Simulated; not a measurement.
Runs of the program on SbAs. The structure is trigonal, space group R3m (No. 160). Conventional cell: a = 4.065 Å, b = 4.065 Å, c = 11.150 Å, α = 90.00°, β = 90.00°, γ = 120.00°. Sb (site symmetry 3m) has 3 As at 2.73 Å as nearest neighbours. As (site symmetry 3m) is surrounded by 3 Sb at 2.73 Å. The cell is a database's computed one.

```csv
task,level,potentials or basis,cell,k mesh,cutoff (eV),gap on the mesh (eV),pressure (GPa),V0 of scaled cells (Å³/atom),B0 (GPa),largest force (eV/Å)
relaxation of cell and atoms,BPBE,built-in PAW,relaxed,8 × 8 × 8,420,none,0.0,-,-,-
single point,PBE,built-in PAW,as given,6 × 6 × 6,420,none,1.0,-,-,(b)
density of states,PBEsol,built-in PAW,as given,8 × 8 × 8,420,none,-1.7,-,-,(a)
equation of state,PBE,PseudoDojo stringent,as given,8 × 8 × 8,1415,-,-,27.14,59,-
equation of state,PBE,built-in PAW accurate,as given,8 × 8 × 8,580,-,-,27.10,59,-
```

Alike in all rows: no spin polarisation; smearing fermi-dirac 0.05 eV.

**Question.** Fill in the values left out.

**Answer.** (a) 0.10; (b) 0.11.

Caveats: the PAW data sets come from PBE, with cores solved anew for the run's functional, which leaves a small shift of forces and pressure (some runs); the cell was scaled at fixed shape and fractional positions, which overstates the stiffness of a crystal with free parameters, most of all of layers and chains (some runs); the plane-wave basis is chosen anew once the cell has moved, so the energies of steps on either side of that aren't comparable (some runs).

A k mesh can miss the band edges, and the runs leave out spin-orbit coupling on As, Sb.

A gap of «none» marks a metal or a gap under the smearing width.

Timing: 5 timed runs behind this (inputs of 2 atoms) took 1.8 s to 2 min of wall time each (median 16 s), on 2 threads of Arm Neoverse V2. For example: PBE single point, 1.8 s; BPBE cell relaxation, 16 s; PBE equation of state (2 runs), 40 s to 2 min each. This isn't a like-for-like benchmark. The hosts were shared, and the program was a development build.
